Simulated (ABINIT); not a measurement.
Cs:

```xyz
1
Lattice="-2.7501 2.7501 4.0972 2.7501 -2.7501 4.0972 2.7501 2.7501 -4.0972" Properties=species:S:1:pos:R:3 pbc="T T T"
Cs    0.0000    0.0000    0.0000
```

This isn't the form of Cs at room conditions, which is bcc.

| Property | Result |
| --- | --- |
| Program | ABINIT 10.8.3 (patched build) |
| Task | single point |
| Functional | PBE |
| Potentials or basis | JTH PAW PBE v2.0 |
| Cutoff | 544 eV |
| k mesh | 7 × 7 × 7 |
| Occupations | fermi-dirac, width 0.05 eV |
| Spin | no spin polarisation |

On this cell: pressure -0.2 GPa; band gap on the k mesh none (metal or under the smearing width).

The same run follows on a disturbed copy (cell strained at random at fixed volume):

```
CELL_PARAMETERS angstrom
-2.79736 2.74248 4.08119
2.80496 -2.73774 4.08311
2.76682 2.70720 -4.07801
ATOMIC_POSITIONS crystal
Cs 0.00394 0.99973 0.00148
```

What changes?

The energy (extrapolated to zero smearing) moves by +0.1 meV/atom; pressure -0.2 GPa; band gap on the k mesh none (metal or under the smearing width).

Stress tensor (GPa, compression positive):
```
-0.24  0.00  0.00
 0.00 -0.16  0.00
 0.00  0.00 -0.26
```

Of two timed runs behind this (PBE single point), the shorter took 40 s of wall time and the longer 2.6 min, on one thread of Intel Xeon Platinum 8488C (Sapphire Rapids). Launch command: `abinit run.abi > log 2>&1`. The hosts were shared, so the times are rough.
